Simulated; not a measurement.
## MgB$_{2}$: a fit and a missing row

MgB$_{2}$, P6/mmm, a = 3.076 Å, c = 3.522 Å. The structure is a COD entry; whether it is the stable form wasn't checked. The program: PBE, PAW, 420 eV, Γ-centred 18×18×12 mesh on 3 atoms, Gaussian smearing 0.10 eV; no spin polarisation. Shape and atoms are relaxed at each volume; pressure is positive in compression.

| V (Å³/atom) | P (GPa) |
| --- | --- |
| 9.043 | 9.94 |
| 9.332 | 4.61 |
| 9.620 | 0.00 |
| 9.909 | ? |
| 10.198 | -7.49 |

Take V0 = 9.620 Å³/atom, fit the third-order Birch–Murnaghan form to the other rows, and predict the missing pressure.

With the Eulerian strain f = ½[(V0/V)^(2/3) − 1] and y = P/[3f(1 + 2f)^(5/2)], the form is the line y = B0 + 1.5 B0 (B0′ − 4) f. Rows (f, y): 0.02105, 142.0; 0.01023, 142.8; -0.01908, 144.2. Means f = 0.004067, y = 143.00; Σ(Δf)² = 0.0008622, ΣΔfΔy = -0.04599; the slope is their ratio. y = 143.2 − 53.34 f GPa, so B0 = 143.2 GPa and B0′ = 4 + 2 × (-53.34)/(3 × 143.2) = 3.75. At V = 9.909, f = -0.00977, y = 143.72 and P = -4.01 GPa. The run gave -4.00 GPa, so the fit is 0.01 GPa too low, a small miss on the scale of the series.

Wall time of the runs with 3 atoms in the input, where recorded: PBE fixed-volume relaxation (4 runs), 15 to 17 s each; PBE cell relaxation, 23 s. They ran on one thread of Arm Neoverse V1. Each time covers all that its run computed. The hosts were shared, and the program was a development build.
